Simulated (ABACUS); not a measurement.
The system is YC2.

```
Y C
1.0
    -1.83855    1.83855    3.09410
     1.83855   -1.83855    3.09410
     1.83855    1.83855   -3.09410
Y C
1 2
Cartesian
  0.0000 0.0000 0.0000
  0.0000 0.0000 3.7432
  0.0000 0.0000 2.4450
```

```yaml
Program: ABACUS 3.10.1
Task: single point
Functional: PBE
Potentials_or_basis: PseudoDojo NC SR 0.4.1 PBE standard
Cutoff: 1116 eV
Density_cutoff: 4463 eV
Basis: plane waves
k_mesh: 10 × 10 × 10
Occupations: fermi-dirac, width 0.05 eV
Spin: no spin polarisation
```

On this cell: pressure 0.3 GPa; largest force 0.084 eV/Å; band gap on the k mesh none (metal or under the smearing width).

The same run follows on a disturbed copy (atoms moved at random, drawn with an rms of 0.05 Å):

```
Y C
1.0
    -1.83855    1.83855    3.09410
     1.83855   -1.83855    3.09410
     1.83855    1.83855   -3.09410
Y C
1 2
Direct
  0.00290 0.98726 0.99608
  0.61059 0.60825 0.99871
  0.38413 0.38665 0.99504
```

What changes?

The energy (extrapolated to zero smearing) moves by +51.0 meV/atom; pressure -4.6 GPa; largest force 3.653 eV/Å; band gap on the k mesh none (metal or under the smearing width).

Forces in eV/Å, atoms in the order of the input:
```
Y    0.199 -0.180  0.142
C   -0.084 -0.016 -3.652
C   -0.115  0.195  3.510
```

Stress tensor (GPa, compression positive):
```
  0.05  -0.11   0.00
 -0.11   0.05  -0.11
  0.00  -0.11 -13.78
```

Caveats: there are fewer bands than atomic start orbitals, so a level may be missed at k points of high symmetry.

Of two timed runs behind this (PBE single point; inputs of 3 atoms), the shorter needed 21 s of wall time and the longer 1.8 min, on 4 MPI ranks of Intel Xeon Platinum 8488C (Sapphire Rapids). Launch command: `OMP_NUM_THREADS=1 mpirun -np 4 abacus > log`. The hosts were shared with other jobs, which can slow a run.
